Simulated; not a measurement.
# GaSb (F-43m): notebook

Aim: see how the results for GaSb move with the level of theory and the settings. Levels: LDA, r2SCAN, PBE. Tasks: elastic constants, band structure.

Program: an electronic-structure code. These are calculated values, not measurements. Logs are shortened: lines on timing, memory, paths and dates and some standing lists are left out, and cuts for length are marked.

**Measured values to compare with.**

A printed reference work, data compilation reports, for a bulk crystal of GaSb at 4.2 K: band gap 0.811 eV (direct).

The runs below are set against these values where they give the same quantity.

### 1 Starting point

The structure is cubic, space group F-43m (No. 216). The conventional cell has a = 6.118 Å, b = 6.118 Å, c = 6.118 Å, α = 90.00°, β = 90.00°, γ = 90.00°. Sb (site symmetry -43m) has 4 Ga at 2.65 Å as nearest neighbours. Ga (site symmetry -43m) has 4 Sb at 2.65 Å as nearest neighbours.

### 2 Elastic constants, LDA

The input, input.yaml:

```yaml
crystal:
  lattice:
    - [0.0, 3.059, 3.059]
    - [3.059, 0.0, 3.059]
    - [3.059, 3.059, 0.0]
  atoms:
    - { symbol: Sb, position: [0.75, 0.75, 0.75] }
    - { symbol: Ga, position: [0.0, 0.0, 0.0] }
hamiltonian:
  xc: lda
  pseudopotentials: { kind: paw }
kpoints:
  mp_grid: { grid: [6, 6, 6] }
scf:
  occupations: { method: fermi_dirac, width: 0.05 }
output:
  forces: true
  stress: true
elastic:
  mode: relaxed_ion
  stencil: two_point
```

Potentials or basis: built-in PAW.

Command:

```console
$ dft run input.yaml --threads 2 --pin off --max-ram 5632MiB --backend cpu --events-out ev --progress --plain --runs-dir out
```

Standard output:

```text
Warning: RAYON_NUM_THREADS=2 ignored (pool sized by the plan → 2); use --threads N
Engine: dft, x86_64-unknown-linux-gnu
Pseudopotentials: kind: paw
Pseudopotential: Sb, paw, valence charge 15, recommended cutoff 420 eV (normal), Sb.paw
Pseudopotential: Ga, paw, valence charge 13, recommended cutoff 420 eV (normal), Ga.paw
Functional definition: SPW92
  exchange = slater_x
  correlation = pw_c
Crystal: 2 atoms, lattice volume = 57.249 Å³
Basis set: ecut = 420 eV, 1139 PW (Γ)
Bands: 18, of which v1, the nominal top of the filled ones, is band 14 counted from 1 (13 counted from 0)
Symmetry: 24 space group operations
Space group: F-43m (ITA 216), of the structure as read, at distance tolerance 3.9e-5 Å
k-points: 16 of 216 (time reversal used)
Non-local potential: Sb, projectors of the file, l = 0: 2, l = 1: 2, l = 2: 2, l = 3: 2
Non-local potential: Ga, projectors of the file, l = 0: 2, l = 1: 2, l = 2: 3, l = 3: 1
PAW form: soft (Blöchl's): semilocal exchange-correlation on the pseudo side does not see the compensation charge
PAW frozen core: Sb, regenerated for the run's functional, and the local potential with it (the file was generated under x = pbe(κ = 0.804, μ = 0.2195149727645171), c = pbe(β = 0.06672455060314922))
PAW frozen core: Ga, regenerated for the run's functional, and the local potential with it (the file was generated under x = pbe(κ = 0.804, μ = 0.2195149727645171), c = pbe(β = 0.06672455060314922))
PAW one-centre angular grid: Sb, 590 points (default); XC on 64 Gauss nodes
PAW one-centre angular grid: Ga, 590 points (default); XC on 64 Gauss nodes
Initial density: superposition of atomic densities (neutral atoms: chi_scale 0, normalization atom), corrected by the library's trained network
Initial wavefunctions: pseudopotential atomic-orbital guess
Functional: x = slater, c = lda
SCF iter   1: F=—  HF=-10043.013621 eV  |F-HF|=—  |Δ(HF+E_count)|=         —  Δρ=5.57e-3  dr2=7.79e-3  ethr=1.77e-3  ⟨swp⟩=6.1  Hψ=1488  notcnv=0
preconditioner: auto → none  [insulator: Δε(μ)=0.266 eV  Ē_g=14.578 eV  σ=0.050 eV  W_gap=0.65  n_scr=14 (ndim 8)  ℏωp=20.8 eV  f_vac=0.091  D(μ)=0.13/eV (n_scr^D=0)  ε∞_Penn≈3.0]
SCF iter   2: F=—  HF=-10043.009833 eV  |F-HF|=—  |Δ(HF+E_count)|=   3.79e-3  Δρ=2.35e-3  dr2=1.10e-3  ethr=2.78e-5  ⟨swp⟩=2.6  Hψ=669  notcnv=0
SCF iter   3: F=—  HF=-10043.009812 eV  |F-HF|=—  |Δ(HF+E_count)|=   2.06e-5  Δρ=5.30e-4  dr2=1.36e-4  ethr=3.94e-6  ⟨swp⟩=2.1  Hψ=389  notcnv=0
SCF iter   4: F=—  HF=-10043.009780 eV  |F-HF|=—  |Δ(HF+E_count)|=   3.20e-5  Δρ=2.04e-4  dr2=1.36e-5  ethr=4.84e-7  ⟨swp⟩=2.0  Hψ=433  notcnv=0
SCF iter   5: F=—  HF=-10043.009769 eV  |F-HF|=—  |Δ(HF+E_count)|=   1.18e-5  Δρ=2.51e-5  dr2=3.24e-7  ethr=4.86e-8  ⟨swp⟩=2.0  Hψ=431  notcnv=0
SCF iter   6: F=—  HF=-10043.009769 eV  |F-HF|=—  |Δ(HF+E_count)|=   1.61e-7  Δρ=5.59e-6  dr2=1.19e-8  ethr=1.16e-9  ⟨swp⟩=2.6  Hψ=483  notcnv=0
SCF iter   7: F=—  HF=-10043.009769 eV  |F-HF|=—  |Δ(HF+E_count)|=   1.06e-9  Δρ=2.18e-6  dr2=1.50e-9  ethr=4.24e-11  ⟨swp⟩=2.0  Hψ=514  notcnv=0
SCF iter   8: F=—  HF=-10043.009769 eV  |F-HF|=—  |Δ(HF+E_count)|=  9.57e-10  Δρ=4.08e-7  dr2=5.06e-11  ethr=5.34e-12  ⟨swp⟩=2.0  Hψ=507  notcnv=0
SCF iter   9: F=—  HF=-10043.009769 eV  |F-HF|=—  |Δ(HF+E_count)|=  3.09e-11  Δρ=6.06e-8  dr2=9.95e-13  ethr=1.81e-13 (applied; sched 1.00e-12)  ⟨swp⟩=2.1  Hψ=507  notcnv=0
SCF iter  10: F=-10043.009769 eV  HF=-10043.009769 eV  |F-HF|=0.00e0  |Δ(HF+E_count)|=    0.00e0  Δρ=2.89e-9  dr2=2.82e-15  ethr=1.00e-12  ⟨swp⟩=5.0  Hψ=1157  notcnv=0
SCF 1 converged in 10 iterations: F = -10043.009769 eV  dr2 = 2.82e-15
Crystal: 2 atoms, lattice volume = 57.135 Å³
Symmetry: 8 space group operations
k-points: 30 of 216 (time reversal used)
Initial density: handed on by an earlier stage of this run
Initial wavefunctions: those handed on with the density
iter 1 solved again at ethr=3.44e-8 eV; its pass at ethr=3.10e-3 eV (dr2=9.63e-6 eV) is discarded
SCF iter   1: F=—  HF=-10043.010903 eV  |F-HF|=—  |Δ(HF+E_count)|=         —  Δρ=9.38e-5  dr2=5.08e-6  ethr=3.44e-8  ⟨swp⟩=3.3  Hψ=3332  notcnv=0
preconditioner: auto → none  [insulator: Δε(μ)=0.274 eV  Ē_g=14.581 eV  σ=0.050 eV  W_gap=0.62  n_scr=14 (ndim 8)  ℏωp=20.8 eV  f_vac=0.081  D(μ)=0.13/eV (n_scr^D=0)  ε∞_Penn≈3.0]
SCF iter   2: F=—  HF=-10043.010902 eV  |F-HF|=—  |Δ(HF+E_count)|=   1.09e-6  Δρ=4.31e-5  dr2=8.84e-7  ethr=1.81e-8  ⟨swp⟩=1.1  Hψ=543  notcnv=0
SCF iter   3: F=—  HF=-10043.010901 eV  |F-HF|=—  |Δ(HF+E_count)|=   2.21e-7  Δρ=9.94e-6  dr2=7.22e-8  ethr=3.16e-9  ⟨swp⟩=2.3  Hψ=797  notcnv=0
SCF iter   4: F=—  HF=-10043.010901 eV  |F-HF|=—  |Δ(HF+E_count)|=   3.24e-8  Δρ=3.04e-6  dr2=3.65e-9  ethr=2.58e-10  ⟨swp⟩=2.0  Hψ=811  notcnv=0
SCF iter   5: F=—  HF=-10043.010901 eV  |F-HF|=—  |Δ(HF+E_count)|=  4.06e-10  Δρ=1.01e-6  dr2=3.01e-10  ethr=1.30e-11  ⟨swp⟩=2.0  Hψ=811  notcnv=0
SCF iter   6: F=—  HF=-10043.010901 eV  |F-HF|=—  |Δ(HF+E_count)|=  3.64e-11  Δρ=1.17e-7  dr2=5.23e-12  ethr=1.07e-12  ⟨swp⟩=3.0  Hψ=1051  notcnv=0
[... 69 lines left out ...]
SCF iter   2: F=—  HF=-10043.009756 eV  |F-HF|=—  |Δ(HF+E_count)|=   2.48e-7  Δρ=2.92e-5  dr2=1.80e-7  ethr=3.49e-9  ⟨swp⟩=2.0  Hψ=1247  notcnv=0
SCF iter   3: F=—  HF=-10043.009756 eV  |F-HF|=—  |Δ(HF+E_count)|=   2.30e-8  Δρ=3.48e-6  dr2=4.68e-9  ethr=6.43e-10  ⟨swp⟩=2.0  Hψ=1243  notcnv=0
SCF iter   4: F=—  HF=-10043.009756 eV  |F-HF|=—  |Δ(HF+E_count)|=  1.96e-10  Δρ=8.78e-7  dr2=2.62e-10  ethr=1.67e-11  ⟨swp⟩=2.0  Hψ=1473  notcnv=0
SCF iter   5: F=—  HF=-10043.009756 eV  |F-HF|=—  |Δ(HF+E_count)|=  3.46e-11  Δρ=2.18e-7  dr2=1.79e-11  ethr=9.37e-13 (applied; sched 1.00e-12)  ⟨swp⟩=2.0  Hψ=1475  notcnv=0
SCF iter   6: F=—  HF=-10043.009756 eV  |F-HF|=—  |Δ(HF+E_count)|=  1.82e-12  Δρ=4.72e-8  dr2=1.01e-12  ethr=6.39e-14 (applied; sched 1.00e-12)  ⟨swp⟩=2.4  Hψ=1375  notcnv=0
SCF iter   7: F=—  HF=-10043.009756 eV  |F-HF|=—  |Δ(HF+E_count)|=    0.00e0  Δρ=1.74e-8  dr2=1.27e-13  ethr=1.00e-12  ⟨swp⟩=5.0  Hψ=3134  notcnv=0
SCF iter   8: F=-10043.009756 eV  HF=-10043.009756 eV  |F-HF|=1.82e-12  |Δ(HF+E_count)|=  3.64e-12  Δρ=4.53e-9  dr2=6.10e-15  ethr=1.00e-12  ⟨swp⟩=4.0  Hψ=2720  notcnv=0
SCF 9 converged in 8 iterations: F = -10043.009756 eV  dr2 = 6.10e-15
relax step   2: F+E_penalty+E_count = -10043.00975561 eV  Δ(F+E_penalty+E_count) = -1.180e-5 eV  max|allowed force component| = 7.292e-6 eV/Å  Δτ_max = 0.0009 Å  (8 SCF iters, accepted)
iter 1 solved again at ethr=1.00e-12 eV; its pass at ethr=3.10e-3 eV (dr2=5.21e-14 eV) is discarded
SCF iter   1: F=—  HF=-10043.009756 eV  |F-HF|=—  |Δ(HF+E_count)|=         —  Δρ=4.53e-9  dr2=6.22e-15  ethr=1.00e-12  ⟨swp⟩=2.6  Hψ=4695  notcnv=0
SCF iter   2: F=-10043.009756 eV  HF=-10043.009756 eV  |F-HF|=1.82e-12  |Δ(HF+E_count)|=  1.09e-11  Δρ=2.18e-9  dr2=1.24e-15  ethr=1.00e-12  ⟨swp⟩=4.6  Hψ=2791  notcnv=0
SCF 10 converged in 2 iterations: F = -10043.009756 eV  dr2 = 1.24e-15
SCF converged after 10 iterations
Free energy (F): -10043.009769 eV
Harris-Foulkes:  -10043.009769 eV  (|F-HF|=0.00e0)
Internal energy: -10043.008746 eV  (E = F + TS)
E sigma→0 (E₀):  -10043.009257 eV
Entropy (-TS):   -0.001023 eV (-0.511 meV/atom)
Fermi energy:    7.427317 eV
--- Per-component energies (eV) ---
  E_band       = -270.263075
  E_kinetic    = 324.839123
  E_local      = -3923.577730  (includes V_loc(G=0)·N_el)
  E_nonlocal   = 793.177468
  E_hartree    = 1800.659691
  E_xc         = -206.540535
  E_vxc        = -155.763588  (∫ρ·V_xc dr)
  E_paw        = -6339.934821  (= ΣΔE_a)
  E_vpaw       = -910.257620  (= ΣTr[D̂ρ^β])
  E_aug_tail   = -0.000107  (compensation charges beyond the density's cutoff)
  E_ewald      = -2493.919138
  E_core_change = 2.287303  (= ΣΔE_core)
  E_smearing   = -0.001023  (= −TS)
  E_closure    = -0.000000  (closes the sum)
  Σ components = -10043.009769   (vs F -10043.009769, Δ=0.00e0)
--- Forces (eV/Å), atoms counted from 1 ---
  atom   1  Sb     0.00000000    -0.00000000    -0.00000000
  atom   2  Ga    -0.00000000     0.00000000     0.00000000
  max |Σ_I F_I| component: 3.70e-17 eV/Å
--- Stress (GPa, compression-positive) ---
       -1.645789      -0.000000      -0.000000
        0.000000      -1.645789       0.000000
       -0.000000       0.000000      -1.645789
  P = ⅓ Tr σ = -1.6458 GPa (-16.458 kbar)
--- Band table (eV; the first three rows and the last of 16) ---
  k-point 0: bands = ["-21.2790", "-21.2790", "-21.2790", "-21.2581", "-21.2581", "-7.7170", "-7.7170", "-7.7170", "-7.6681", "-7.6681", "-4.1444", "7.2135", "7.3938", "7.3938", "7.3938", "10.1625", "10.1625", "10.1625"]
  k-point 1: bands = ["-21.2788", "-21.2782", "-21.2782", "-21.2580", "-21.2580", "-7.7243", "-7.7139", "-7.7139", "-7.6685", "-7.6685", "-3.8636", "4.6198", "6.9927", "6.9927", "8.2877", "10.7021", "10.7021", "11.2610"]
  k-point 2: bands = ["-21.2785", "-21.2769", "-21.2769", "-21.2575", "-21.2575", "-7.7385", "-7.7083", "-7.7083", "-7.6687", "-7.6687", "-3.1162", "2.1693", "6.4514", "6.4514", "7.8642", "11.1518", "11.1518", "13.7098"]
  k-point 15: bands = ["-21.2799", "-21.2751", "-21.2730", "-21.2590", "-21.2558", "-7.7586", "-7.6968", "-7.6936", "-7.6760", "-7.6676", "-1.6856", "0.6451", "4.2062", "4.3799", "9.8949", "10.1546", "13.4197", "13.4510"]
--- Elastic constants: 2 strain directions × 2 members + reference (group order 24) ---
  dense FFT box of the reference and of every strained cell: 30×30×30
  strains applied: 11, 23; error gains: componentwise 1.00 (the most a stress slope's error grows in a printed constant), spectral 1.73 (1 for all six strains in a standard setting)
  C = ∂σ_k/∂η_j (tension-positive GPa; Voigt order 11 22 33 23 13 12):
        76.341     33.018     33.018     -0.000      0.000      0.000
        33.018     76.341     33.018     -0.000     -0.000     -0.000
        33.018     33.018     76.341     -0.000     -0.000     -0.000
         0.000      0.000      0.000     35.583      0.000     -0.000
        -0.000     -0.000      0.000     -0.000     35.583     -0.000
         0.000     -0.000      0.000      0.000     -0.000     35.583
  reference stress σ⁰ (GPa):      1.646      1.646      1.646     -0.000      0.000      0.000
  C* (energy form; C + prestress term) asymmetry max|C*_kj − C*_jk| = 1.421e-14 GPa — a small one proves nothing (zero by symmetry where the batch's group is 432, −43m or m−3m); a large one is finite-difference/SCF noise where every solve meets its electron count
  moduli (Voigt/Reuss/Hill, GPa): K = 47.46/47.46/47.46   G = 30.01/28.31/29.16   E = 72.61   ν = 0.245
  mechanically stable: yes (min eigenvalue of sym C = 35.58 GPa)
  strain η (Voigt 11):  stress-route row diagonal C_11 = 76.34 GPa, energy-path curvature d²(F+E_count+ΔE)/dδ²/Ω₀ = 76.65 GPa
         δ    σ_11 (GPa)             F (eV)   n_scf  n_hpsi   n_pw
    -2.000e-3       1.4932      -10043.0109014       8   10270   1139   relax 0 steps, max|allowed force component| 5.90e-17 eV/Å
     2.000e-3       1.7986      -10043.0085508       5    7202   1139   relax 0 steps, max|allowed force component| 5.20e-17 eV/Å
  strain η (Voigt 23):  stress-route row diagonal C_44 = 35.58 GPa, energy-path curvature d²(F+E_count+ΔE)/dδ²/Ω₀ = 34.84 GPa
         δ    σ_23 (GPa)             F (eV)   n_scf  n_hpsi   n_pw
    -2.000e-3      -0.0712      -10043.0097556       2    8019   1139   relax 3 steps, max|allowed force component| 2.55e-6 eV/Å
     2.000e-3       0.0712      -10043.0097556       2    8007   1139   relax 2 steps, max|allowed force component| 7.29e-6 eV/Å
```

Run time: 18 s. Hardware: 2 threads of Intel Xeon at 2.70GHz, shared host; peak memory 0.42 GiB.

Results:

```yaml
Free_energy: -10043.0098 eV
Pressure: -1.6 GPa
Band_gap_on_the_k_mesh: none (metal or under the smearing width)
Elastic_constants_C11_C12_C44: 76, 33, 36 GPa
Voigt_bulk_modulus: 47 GPa
```

Elastic tensor in Voigt notation (GPa, in the Cartesian axes of the cell as first typed):
```
76 33 33  0  0  0
33 76 33  0  0  0
33 33 76  0  0  0
 0  0  0 36  0  0
 0  0  0  0 36  0
 0  0  0  0  0 36
```

Caveat: elastic constants of metals need much finer meshes, so these are rough; the PAW data sets come from PBE, with cores solved anew for the run's functional, which leaves a small shift of forces and pressure; this crystal is a semiconductor, whose small gap the functional closes, so the metal is an error of the method. Spin-orbit coupling is left out, which matters for the levels of Sb.

[end of part 1 of 2]
